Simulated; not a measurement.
# CrN (P-6m2): notebook

One crystal, CrN, is run at these levels: PBEsol; tasks: single point, equation of state.

All numbers are computed with an electronic-structure code; they aren't measurements. Logs are shortened: lines on timing, memory, paths and dates and some standing lists are left out, and cuts for length are marked.

## Step 1: Starting point

The structure is hexagonal, space group P-6m2 (No. 187). Conventional cell: a = 2.672 Å, b = 2.672 Å, c = 2.579 Å, α = 90.00°, β = 90.00°, γ = 120.00°. Cr (site symmetry -6m2) is surrounded by 6 N at 2.01 Å. N (site symmetry -6m2) is surrounded by 6 Cr at 2.01 Å.

The cell comes from a database or a generator and needn't be the stable form of this composition.

## Step 2: Single point, PBEsol, collinear spin, ferromagnetic start, 7.49 Å³/atom (volume scaled by 0.94)

Contents of input.yaml:

```yaml
crystal:
  lattice:
    - [2.6172441252, 0.0, 0.0]
    - [-1.3086220626, 2.2665999003, 0.0]
    - [0.0, 0.0, 2.5262968163]
  atoms:
    - { symbol: Cr, position: [0.6666666667, 0.3333333333, 0.5], spin: 3.0 }
    - { symbol: "N", position: [0.3333333333, 0.6666666667, 0.0] }
hamiltonian:
  xc: pbesol
  pseudopotentials: { kind: paw }
magnetization:
  spin_polarized: true
kpoints:
  mp_grid: { grid: [11, 11, 10] }
scf:
  occupations: { method: fermi_dirac, width: 0.05 }
output:
  forces: true
  stress: true
  eigenvalues: true
```

Potentials or basis: built-in PAW.

Command:

```console
$ dft run input.yaml --threads 2 --pin off --max-ram 5632MiB --backend cpu --events-out ev --progress --plain --runs-dir out
```

Output:

```text
Warning: RAYON_NUM_THREADS=2 ignored (pool sized by the plan → 2); use --threads N
Engine: dft, aarch64-unknown-linux-gnu
Pseudopotentials: kind: paw
Pseudopotential: Cr, paw, valence charge 14, recommended cutoff 420 eV (normal), Cr.paw
Pseudopotential: N, paw, valence charge 5, recommended cutoff 420 eV (normal), N.paw
Functional definition: PBEsol
  exchange = pbesol_x
  correlation = pbesol_c
Crystal: 2 atoms, lattice volume = 14.987 Å³
Basis set: ecut = 420 eV, 315 PW (Γ), exchange–correlation on 36×36×36 points (8 copies of the dense FFT grid, shifted against one another)
Bands: 15, of which v1, the nominal top of the filled ones, is band 10 counted from 1 (9 counted from 0)
Symmetry: 12 space group operations
Space group: P-6m2 (ITA 187), of the structure as read, at distance tolerance 2.5e-5 Å
Magnetic group: BNS 187.209 (UNI 1439), of the structure as read, at distance tolerance 2.5e-5 Å
k-points: 96 of 1210 (time reversal used)
Non-local potential: Cr, projectors of the file, l = 0: 3, l = 1: 2, l = 2: 3, l = 3: 1
Non-local potential: N, projectors of the file, l = 0: 2, l = 1: 2, l = 2: 1
PAW form: soft (Blöchl's): semilocal exchange-correlation on the pseudo side does not see the compensation charge
PAW frozen core: Cr, regenerated for the run's functional, and the local potential with it (the file was generated under x = pbe(κ = 0.804, μ = 0.2195149727645171), c = pbe(β = 0.06672455060314922))
PAW frozen core: N, regenerated for the run's functional, and the local potential with it (the file was generated under x = pbe(κ = 0.804, μ = 0.2195149727645171), c = pbe(β = 0.06672455060314922))
PAW one-centre angular grid: Cr, 590 points (default); XC on 64 Gauss nodes
PAW one-centre angular grid: N, 110 points (default); XC on 64 Gauss nodes
Initial density: superposition of atomic densities (chi_scale 0.1, normalization cell, long waves kept (reshape's long-wave potential 0.00 eV rms))
Starting moments: Σ|m| = 3 μB on 1 of 2 sites
Initial wavefunctions: pseudopotential atomic-orbital guess
Functional: x = pbesol(κ = 0.804, μ = 0.12345679012345678), c = pbesol(β = 0.046)
SCF iter   1: F=—  HF=-3732.306257 eV  |F-HF|=—  |Δ(HF+E_count)|=         —  Δρ=2.68e-1 (↑2.68e-1 ↓1.20e-1)  dr2=5.96e0  dr2_m=4.51e0  M=0.385 μB ∫|m|=0.452 μB  β_m=0.30  ethr=3.10e-3  ⟨swp⟩=3.9  Hψ=12326  notcnv=0
Mixer restart at iter 1: flushing history
[... 9 lines left out ...]
SCF iter  10: F=—  HF=-3729.092077 eV  |F-HF|=—  |Δ(HF+E_count)|=   4.43e-9  Δρ=7.97e-6 (↑3.71e-6 ↓7.97e-6)  dr2=1.10e-8  dr2_m=2.79e-9  M=-0.000 μB ∫|m|=0.000 μB  β_m=0.88  ethr=8.99e-10  ⟨swp⟩=2.0  Hψ=3400  notcnv=0  defer=41
SCF iter  11: F=—  HF=-3729.092077 eV  |F-HF|=—  |Δ(HF+E_count)|=   2.78e-9  Δρ=9.27e-7 (↑7.82e-7 ↓9.27e-7)  dr2=1.30e-10  dr2_m=7.37e-11  M=-0.000 μB ∫|m|=0.000 μB  β_m=0.94  ethr=5.79e-11  ⟨swp⟩=2.6  Hψ=4054  notcnv=0  defer=41
SCF iter  12: F=-3729.092077 eV  HF=-3729.092077 eV  |F-HF|=7.41e-11  |Δ(HF+E_count)|=  4.68e-11  Δρ=4.44e-7 (↑2.99e-7 ↓4.44e-7)  dr2=8.20e-11  dr2_m=1.15e-12  M=0.000 μB ∫|m|=0.000 μB  ethr=1.00e-12  ⟨swp⟩=1.8  Hψ=8333  notcnv=0
SCF 1 converged in 12 iterations: F = -3729.092077 eV  dr2 = 8.20e-11
WARN: the starting moments were not kept: the SCF closed with an absolute magnetisation of 2.4e-6 μB, where they sum to 3 μB in size (1 site). That is at most 0.1 of that sum. Measured as dr2_m measures the in/out step, that magnetisation stands 4.0e-12 eV from none, at or under the dr2_threshold of 1.0e-7 eV: it is no larger than a step whose dr2_m would equal this threshold. The system may hold no moment; this SCF shows only that its start led to no more than that. To try another start: raise the starting moments (crystal.atoms[].spin, magnetization.per_species, magnetization.initial_magnetization, or on a non-collinear deck that types none of these the spinor_matrix: blocks that start its atoms; where the total moment is fixed, keep their sum and leave initial_magnetization as it is; typed ones take the place of any that the run laid by itself, positive ones on a crystal's lanthanoids without a Hubbard term where scf.initial_density.shell_occupations: [] is typed) or, if the notice of its spin-set hold's release reads "site moments contracting" or "site moments show no strong build", lengthen the hold (scf.mixing.spin_hold: { on: { confirm: 4 } }). Each may lead to a state that holds a moment. A second SCF, from the converged charge density, with the starting moments and any scf.initial_density.shell_occupations laid on it anew, would have followed, and was not run: the deck does not ask for one (magnetization.retry_lost_moments is false, the default). To let it run, set magnetization.retry_lost_moments: true and run the deck again, where that key's refused combinations let it; where memory then withholds it, that run's warning says so.
SCF converged after 12 iterations
Magnetization: 0.0000 μB (9.5000 up, 9.5000 down)
Absolute magnetization: 0.0000 μB (∫|ρ↑−ρ↓|, with the PAW one-centre terms)
Spin contamination: 0.0000 ħ² per cell (⟨S²⟩ above its minimum at these occupations)
Per-site moments (μB) at R_I (Å): [(1.5433534608188215e-6, 0.8124120395199768), (-5.019235654591258e-7, 0.8124120395199768)]
Free energy (F): -3729.092077 eV
Harris-Foulkes:  -3729.092077 eV  (|F-HF|=7.41e-11)
Internal energy: -3729.081211 eV  (E = F + TS)
E sigma→0 (E₀):  -3729.086644 eV
Entropy (-TS):   -0.010866 eV (-5.433 meV/atom)
Fermi energy:    21.078468 eV
--- Per-component energies (eV) ---
  E_band       = -85.765316
  E_kinetic    = 479.909867
  E_local      = -1243.435148  (includes V_loc(G=0)·N_el)
  E_nonlocal   = 126.131814
  E_hartree    = 533.419947
  E_xc         = -200.778443
  E_vxc        = -257.193337  (∫ρ·V_xc dr)
  E_paw        = -1289.745750  (= ΣΔE_a)
  E_vpaw       = -258.018637  (= ΣTr[D̂ρ^β])
  E_aug_tail   = 0.000516  (compensation charges beyond the density's cutoff)
  E_ewald      = -2134.772114
  E_core_change = 0.188098  (= ΣΔE_core)
  E_smearing   = -0.010866  (= −TS)
  E_closure    = 0.000000  (closes the sum)
  Σ components = -3729.092077   (vs F -3729.092077, Δ=0.00e0)
--- Forces (eV/Å), atoms counted from 1 ---
  atom   1  Cr    -0.00000000     0.00000000     0.00000000
  atom   2  N      0.00000000     0.00000000     0.00000000
  max |Σ_I F_I| component: 1.57e-16 eV/Å
--- Stress (GPa, compression-positive) ---
       14.695186       0.000000      -0.000000
        0.000000      14.695186       0.000000
       -0.000000       0.000000      22.791224
  P = ⅓ Tr σ = 17.3939 GPa (173.939 kbar)
--- Band table (eV; the first three rows and the last of 192) ---
  k-point 0 ↑: bands = ["-51.4238", "-22.8111", "-22.5244", "-22.5244", "1.7932", "16.0804", "16.0804", "16.5641", "18.3818", "21.4210", "21.4210", "23.6360", "23.6360", "27.5734", "36.9319"]
  k-point 1 ↑: bands = ["-51.4160", "-22.8754", "-22.5187", "-22.5187", "1.9933", "15.9118", "16.1764", "16.1764", "18.7855", "21.0464", "21.0464", "23.7720", "23.7720", "27.8436", "37.2887"]
  k-point 2 ↑: bands = ["-51.3956", "-23.0417", "-22.5039", "-22.5039", "2.5557", "14.4994", "16.4321", "16.4321", "19.6382", "20.3295", "20.3295", "23.8306", "23.8306", "28.5441", "37.5842"]
  k-point 95 ↓: bands = ["-51.2329", "-23.2816", "-22.9297", "-22.8037", "5.2596", "11.9863", "13.1203", "16.0093", "19.3956", "22.2440", "23.0425", "24.0340", "25.8431", "29.6481", "33.9902"]
```

Run time: 4.2 s. Hardware: 2 threads of Arm Neoverse V1, shared host; peak memory 0.32 GiB.

Results:

| Quantity | Value |
| --- | --- |
| Free energy | -3729.0921 eV |
| Pressure | 17.4 GPa |
| Band gap on the k mesh | none (metal or under the smearing width) |
| Net moment | 0.00 μB per cell |
| Absolute moment | 0.00 μB per cell |

Caveat: the starting moments collapsed, and a magnetic state may lie lower; the pressure holds a Pulay correction of +0.8 GPa for the finite cutoff; the PAW data sets come from PBE, with cores solved anew for the run's functional, which leaves a small shift of forces and pressure; the starting moments weren't kept.

## Step 3: Single point, PBEsol, collinear spin, ferromagnetic start, 7.65 Å³/atom (volume scaled by 0.96)

Edit input.yaml of step 2 so:

```diff
@@ -2,5 +2,5 @@
   lattice:
-    - [2.6172441252, 0.0, 0.0]
-    - [-1.3086220626, 2.2665999003, 0.0]
-    - [0.0, 0.0, 2.5262968163]
+    - [2.6356760291, 0.0, 0.0]
+    - [-1.3178380146, 2.2825623974, 0.0]
+    - [0.0, 0.0, 2.5440882252]
   atoms:
```

Potentials or basis: built-in PAW.

Command:

```console
$ dft run input.yaml --threads 2 --pin off --max-ram 5632MiB --backend cpu --events-out ev --progress --plain --runs-dir out
```

Wall time 4.3 s (2 threads of Arm Neoverse V1, shared host); peak memory 0.32 GiB.

Results (log left out):

```
Free energy            : -3729.1173 eV
Pressure               : 8.0 GPa
Band gap on the k mesh : none (metal or under the smearing width)
Net moment             : 0.00 μB per cell
Absolute moment        : 0.00 μB per cell
```

Caveat: the starting moments collapsed, and a magnetic state may lie lower; the pressure holds a Pulay correction of +0.8 GPa for the finite cutoff; the PAW data sets come from PBE, with cores solved anew for the run's functional, which leaves a small shift of forces and pressure; the starting moments weren't kept.

## Step 4: Single point, PBEsol, collinear spin, ferromagnetic start, 7.81 Å³/atom (volume scaled by 0.98)

Edit input.yaml of step 3 so:

```diff
@@ -2,5 +2,5 @@
   lattice:
-    - [2.6356760291, 0.0, 0.0]
-    - [-1.3178380146, 2.2825623974, 0.0]
-    - [0.0, 0.0, 2.5440882252]
+    - [2.6538536796, 0.0, 0.0]
+    - [-1.3269268398, 2.2983047045, 0.0]
+    - [0.0, 0.0, 2.5616342157]
   atoms:
```

Command:

```console
$ dft run input.yaml --threads 2 --pin off --max-ram 5632MiB --backend cpu --events-out ev --progress --plain --runs-dir out
```

Run time: 4.3 s. Hardware: 2 threads of Arm Neoverse V1, shared host; peak memory 0.32 GiB.

It converged, with:

```yaml
Free_energy: -3729.1247 eV
Pressure: -0.4 GPa
Band_gap_on_the_k_mesh: none (metal or under the smearing width)
Net_moment: 0.00 μB per cell
Absolute_moment: 0.00 μB per cell
```

Caveat: the starting moments collapsed, and a magnetic state may lie lower; the pressure holds a Pulay correction of +0.8 GPa for the finite cutoff; the PAW data sets come from PBE, with cores solved anew for the run's functional, which leaves a small shift of forces and pressure; the starting moments weren't kept.

## Step 5: Single point, PBEsol, collinear spin, ferromagnetic start, 7.97 Å³/atom

Edit input.yaml of step 4 so:

```diff
@@ -2,5 +2,5 @@
   lattice:
-    - [2.6538536796, 0.0, 0.0]
-    - [-1.3269268398, 2.2983047045, 0.0]
-    - [0.0, 0.0, 2.5616342157]
+    - [2.6717856673, 0.0, 0.0]
+    - [-1.3358928337, 2.3138342614, 0.0]
+    - [0.0, 0.0, 2.57894308]
   atoms:
@@ -21 +21,5 @@
   eigenvalues: true
+  write_density: true
+  write_potential: true
+  elf: true
+  volumetric_format: npy
```

Command:

```console
$ dft run input.yaml --threads 2 --pin off --max-ram 5632MiB --backend cpu --events-out ev --progress --plain --runs-dir out
```

It took 5.4 s on 2 threads of Arm Neoverse V1, shared host; peak memory 0.33 GiB.

It converged, with:

- Free energy: -3729.1162 eV
- Pressure: -7.9 GPa
- Band gap on the k mesh: none (metal or under the smearing width)
- Net moment: 0.00 μB per cell
- Absolute moment: 0.00 μB per cell

Caveat: the starting moments collapsed, and a magnetic state may lie lower; the pressure holds a Pulay correction of +0.7 GPa for the finite cutoff; the PAW data sets come from PBE, with cores solved anew for the run's functional, which leaves a small shift of forces and pressure; the starting moments weren't kept.

## Step 6: Single point, PBEsol, collinear spin, ferromagnetic start, 8.13 Å³/atom (volume scaled by 1.02)

Edit input.yaml of step 5 so:

```diff
@@ -2,5 +2,5 @@
   lattice:
-    - [2.6717856673, 0.0, 0.0]
-    - [-1.3358928337, 2.3138342614, 0.0]
-    - [0.0, 0.0, 2.57894308]
+    - [2.6894801278, 0.0, 0.0]
+    - [-1.3447400639, 2.3291581137, 0.0]
+    - [0.0, 0.0, 2.596022671]
   atoms:
@@ -21,5 +21 @@
   eigenvalues: true
-  write_density: true
-  write_potential: true
-  elf: true
-  volumetric_format: npy
```

Potentials or basis: built-in PAW.

Command:

```console
$ dft run input.yaml --threads 2 --pin off --max-ram 5632MiB --backend cpu --events-out ev --progress --plain --runs-dir out
```

It took 4.7 s on 2 threads of Arm Neoverse V1, shared host; peak memory 0.32 GiB.

Results (log left out):

| Item | Value |
| --- | --- |
| Free energy | -3729.0936 eV |
| Pressure | -14.7 GPa |
| Band gap on the k mesh | none (metal or under the smearing width) |
| Net moment | 0.00 μB per cell |
| Absolute moment | 0.00 μB per cell |

Caveat: the starting moments collapsed, and a magnetic state may lie lower; the pressure holds a Pulay correction of +0.7 GPa for the finite cutoff; the PAW data sets come from PBE, with cores solved anew for the run's functional, which leaves a small shift of forces and pressure; the starting moments weren't kept.

## Step 7: Single point, PBEsol, collinear spin, ferromagnetic start, 8.29 Å³/atom (volume scaled by 1.04)

Edit input.yaml of step 6 so:

```diff
@@ -2,5 +2,5 @@
   lattice:
-    - [2.6894801278, 0.0, 0.0]
-    - [-1.3447400639, 2.3291581137, 0.0]
-    - [0.0, 0.0, 2.596022671]
+    - [2.7069447738, 0.0, 0.0]
+    - [-1.353472387, 2.3442829408, 0.0]
+    - [0.0, 0.0, 2.6128804334]
   atoms:
@@ -21 +21,5 @@
   eigenvalues: true
+  write_density: true
+  write_potential: true
+  elf: true
+  volumetric_format: npy
```

Command:

```console
$ dft run input.yaml --threads 2 --pin off --max-ram 5632MiB --backend cpu --events-out ev --progress --plain --runs-dir out
```

Wall time 5.6 s (2 threads of Arm Neoverse V1, shared host); peak memory 0.33 GiB.

The run converged. Its results:

| Property | Result |
| --- | --- |
| Free energy | -3729.0583 eV |
| Pressure | -20.7 GPa |
| Band gap on the k mesh | none (metal or under the smearing width) |
| Net moment | 0.00 μB per cell |
| Absolute moment | 0.00 μB per cell |

Caveat: the starting moments collapsed, and a magnetic state may lie lower; the pressure holds a Pulay correction of +0.7 GPa for the finite cutoff; the PAW data sets come from PBE, with cores solved anew for the run's functional, which leaves a small shift of forces and pressure; the starting moments weren't kept.

## Step 8: Single point, PBEsol, collinear spin, ferromagnetic start, 8.45 Å³/atom (volume scaled by 1.06)

Edit input.yaml of step 7 so:

```diff
@@ -2,5 +2,5 @@
   lattice:
-    - [2.7069447738, 0.0, 0.0]
-    - [-1.353472387, 2.3442829408, 0.0]
-    - [0.0, 0.0, 2.6128804334]
+    - [2.7241869251, 0.0, 0.0]
+    - [-1.3620934626, 2.3592150819, 0.0]
+    - [0.0, 0.0, 2.6295234327]
   atoms:
```

Command:

```console
$ dft run input.yaml --threads 2 --pin off --max-ram 5632MiB --backend cpu --events-out ev --progress --plain --runs-dir out
```

It took 5.8 s on 2 threads of Arm Neoverse V1, shared host; peak memory 0.33 GiB.

The run converged. Its results:

```yaml
Free_energy: -3729.0115 eV
Pressure: -26.2 GPa
Band_gap_on_the_k_mesh: none (metal or under the smearing width)
Net_moment: 0.00 μB per cell
Absolute_moment: 0.00 μB per cell
```

Caveat: the starting moments collapsed, and a magnetic state may lie lower; the pressure holds a Pulay correction of +0.7 GPa for the finite cutoff; the PAW data sets come from PBE, with cores solved anew for the run's functional, which leaves a small shift of forces and pressure; the starting moments weren't kept.

## Step 9: Equation of state, PBEsol, collinear spin, ferromagnetic start

Potentials or basis: built-in PAW.

No new run: the results of the series are fitted here.

Results:

| Item | Value |
| --- | --- |
| Equilibrium volume | 7.80 Å³/atom |
| Bulk modulus at fixed shape and positions | 392 GPa |
| Pressure derivative of the bulk modulus | 4.4 |

Energy against volume, from the lowest point:
```csv
volume (Å³/atom),energy (meV/atom)
7.493,16.30
7.653,3.71
7.812,0.00
7.972,4.23
8.131,15.53
8.290,33.21
8.450,56.60
```

Caveat: the cell was scaled at fixed shape and fractional positions, which overstates the stiffness of a crystal with free parameters, most of all of layers and chains.
